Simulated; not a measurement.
The system is YbS.

```
CELL_PARAMETERS angstrom
0.00000 2.83850 2.83850
2.83850 0.00000 2.83850
2.83850 2.83850 0.00000
ATOMIC_POSITIONS crystal
Yb 0.50000 0.50000 0.50000
S 0.00000 0.00000 0.00000
```

Base run:

```yaml
Program: an electronic-structure code
Functional: PBEsol
Potentials_or_basis: all-electron LAPW, scalar-relativistic
Cutoff: 230 eV (chosen from the basis error)
Basis_error_allowed: 0.001 eV/atom
k_mesh: 8 × 8 × 8
Occupations: fermi-dirac, width 0.05 eV
Spin: collinear spin, ferromagnetic start
Starting_moments: "[1.0, 0.0] μB"
```

Its results: pressure -6.3 GPa; net moment 0.00 μB per cell.

Question: The run is repeated on the same cell with these changes: functional from PBEsol to LDA. What comes out?

Answer: Pressure -8.7 GPa; net moment 0.00 μB per cell.

LDA binds more tightly than PBEsol, so the same cell stands under less pressure.

Caveats: an open f shell can end in a state above the lowest; the starting moments weren't kept.

Wall time of the runs with 2 atoms in the input: LDA band structure, 30 s; PBEsol band structure, 32 s. They ran on 2 threads of Arm Neoverse V1. The times give a sense of scale, and aren't a controlled comparison. The hosts were shared, so the times are rough. The program was a development build.
